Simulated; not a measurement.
ZrO2 (started from an entry of an open crystallographic database) was put through the program (plane waves). The starting cell comes from a relaxation with PBE.

Structure:
```cif
data_structure
_symmetry_space_group_name_H-M 'P 1'
_symmetry_Int_Tables_number 1
_cell_length_a 5.3238
_cell_length_b 5.0979
_cell_length_c 5.1278
_cell_angle_alpha 90.000
_cell_angle_beta 90.000
_cell_angle_gamma 90.000
_cell_volume 139.17
loop_
_atom_site_label
_atom_site_type_symbol
_atom_site_fract_x
_atom_site_fract_y
_atom_site_fract_z
_atom_site_occupancy
Zr1 Zr 0.96937 0.73423 0.75013 1
Zr2 Zr 0.03063 0.26577 0.25013 1
Zr3 Zr 0.46937 0.26577 0.75013 1
Zr4 Zr 0.53063 0.73423 0.25013 1
O1 O 0.63548 0.93491 0.89532 1
O2 O 0.36452 0.06509 0.39532 1
O3 O 0.13548 0.06509 0.89532 1
O4 O 0.86452 0.93491 0.39532 1
O5 O 0.77396 0.46536 0.99855 1
O6 O 0.22604 0.53464 0.49855 1
O7 O 0.27396 0.53464 0.99855 1
O8 O 0.72604 0.46536 0.49855 1
```

Output, abridged:
```
Functional definition: PBEsol
Crystal: 12 atoms, lattice volume = 139.171 Å³
Basis set: ecut = 420 eV, 2709 PW (Γ)
Bands: 60, of which v1, the nominal top of the filled ones, is band 48 counted from 1 (47 counted from 0)
Symmetry: 4 space group operations
Space group: Pca21 (ITA 29)
k-points: 27 of 64 (time reversal used)
preconditioner: auto → Resta (q_TF=auto, 2.565 Å⁻¹)  ε∞=4.2  [insulator: Δε(μ)=3.636 eV  σ=0.020 eV  ℏωp=29.5 eV]
SCF 1 converged in 8 iterations: F = -21022.780628 eV  dr2 = 3.85e-9
relax step 1: F+E_penalty+E_count = -21022.78062786 eV  max|allowed force component| = 5.397e-2 eV/Å  Δτ_max = 0.0000 Å  P = -6.755 GPa  Ω = 139.171 Å³
SCF 2 converged in 7 iterations: F = -21022.885336 eV  dr2 = 1.74e-7
relax step 2: F+E_penalty+E_count = -21022.88533617 eV  max|allowed force component| = 7.779e-2 eV/Å  Δτ_max = 0.0092 Å  P = +2.119 GPa  Ω = 134.009 Å³
SCF 3 converged in 5 iterations: F = -21022.888382 eV  dr2 = 4.02e-7
relax step 3: F+E_penalty+E_count = -21022.88838185 eV  max|allowed force component| = 5.076e-2 eV/Å  Δτ_max = 0.0045 Å  P = +0.008 GPa  Ω = 135.095 Å³
SCF 4 converged in 7 iterations: F = -21022.892193 eV  dr2 = 8.22e-9
relax step 4: F+E_penalty+E_count = -21022.89219309 eV  max|allowed force component| = 4.761e-2 eV/Å  Δτ_max = 0.0224 Å  P = -0.026 GPa  Ω = 134.816 Å³
SCF 5 converged in 5 iterations: F = -21022.893506 eV  dr2 = 2.77e-7
relax step 5: F+E_penalty+E_count = -21022.89350609 eV  max|allowed force component| = 5.293e-2 eV/Å  Δτ_max = 0.0150 Å  P = -0.017 GPa  Ω = 134.739 Å³
SCF 6 converged in 5 iterations: F = -21022.894107 eV  dr2 = 9.00e-8
relax step 6: F+E_penalty+E_count = -21022.89410665 eV  max|allowed force component| = 6.807e-3 eV/Å  Δτ_max = 0.0039 Å  P = -0.001 GPa  Ω = 134.744 Å³
SCF 7 converged in 5 iterations: F = -21022.894090 eV  dr2 = 9.28e-10
relax step 7: F+E_penalty+E_count = -21022.89408961 eV  max|allowed force component| = 4.623e-4 eV/Å  Δτ_max = 0.0014 Å  P = +0.000 GPa  Ω = 134.751 Å³
SCF 8 converged in 6 iterations: F = -21022.877150 eV  dr2 = 8.61e-11
relax step 8: F+E_penalty+E_count = -21022.87714968 eV  max|allowed force component| = 8.832e-4 eV/Å  Δτ_max = 0.0000 Å  P = -0.230 GPa  Ω = 134.751 Å³  (SCF on a basis re-selected at this cell)
SCF 9 converged in 4 iterations: F = -21022.877931 eV  dr2 = 6.44e-8
relax step 9: F+E_penalty+E_count = -21022.87793080 eV  max|allowed force component| = 3.680e-4 eV/Å  Δτ_max = 0.0019 Å  P = -0.002 GPa  Ω = 134.606 Å³
SCF 10 converged in 5 iterations: F = -21022.877168 eV  dr2 = 8.94e-11
relax step 10: F+E_penalty+E_count = -21022.87716813 eV  max|allowed force component| = 3.844e-4 eV/Å  Δτ_max = 0.0000 Å  P = -0.007 GPa  Ω = 134.606 Å³  (SCF on a basis re-selected at this cell)
SCF converged after 5 iterations
Free energy (F): -21022.877168 eV
Fermi energy:    13.123619 eV
--- Stress (GPa, compression-positive) ---
       -0.008782       0.000000       0.000000
        0.000000      -0.002800       0.000000
        0.000000       0.000000      -0.009126
  P = ⅓ Tr σ = -0.0069 GPa (-0.069 kbar)
--- Relaxed structure (8 steps of the walk, 8 accepted, 2 SCFs on fresh bases) ---
  F+E_penalty+E_count = -21022.87716813 eV   max|allowed force component| = 3.844e-4 eV/Å
  cell:  # Å, volume = 134.6057 Å³
    - [5.256706, 0.000000, 0.000000]
    - [0.000000, 5.050090, 0.000000]
    - [0.000000, 0.000000, 5.070498]
  atoms:
    - { symbol: Zr, position: [0.968643, 0.732782, 0.752682] }
    - { symbol: Zr, position: [0.031357, 0.267218, 0.252682] }
    - { symbol: Zr, position: [0.468643, 0.267218, 0.752682] }
    - { symbol: Zr, position: [0.531357, 0.732782, 0.252682] }
    - { symbol: O, position: [0.632845, 0.929962, 0.891330] }
    - { symbol: O, position: [0.367155, 0.070038, 0.391330] }
    - { symbol: O, position: [0.132845, 0.070038, 0.891330] }
    - { symbol: O, position: [0.867155, 0.929962, 0.391330] }
    - { symbol: O, position: [0.767954, 0.461816, -0.000012] }
    - { symbol: O, position: [0.232046, 0.538184, 0.499988] }
    - { symbol: O, position: [0.267954, 0.538184, -0.000012] }
    - { symbol: O, position: [0.732046, 0.461816, 0.499988] }
```

Question: Which of these blocks stood in the input: relax, gw, phonons, dielectric, magnetization (spin_orbit)?

Answer: relax. The relax steps with a changing cell volume need the relax block with cell.

Question: Which k mesh was typed?

Answer: 4×4×4, Γ-centred.

Question: How were the bands filled?

Answer: With smearing of width σ = 0.02 eV (Fermi-Dirac in this run).

Command: `dft run input.yaml --threads 4 --pin off --max-ram 7372MiB --backend cpu --events-out ev --progress --plain --runs-dir out`. Wall time 60 s on 4 threads of Arm Neoverse V1, with other jobs on the host; peak host memory 0.55 GiB.

No spin polarisation and no zero-point or thermal motion.
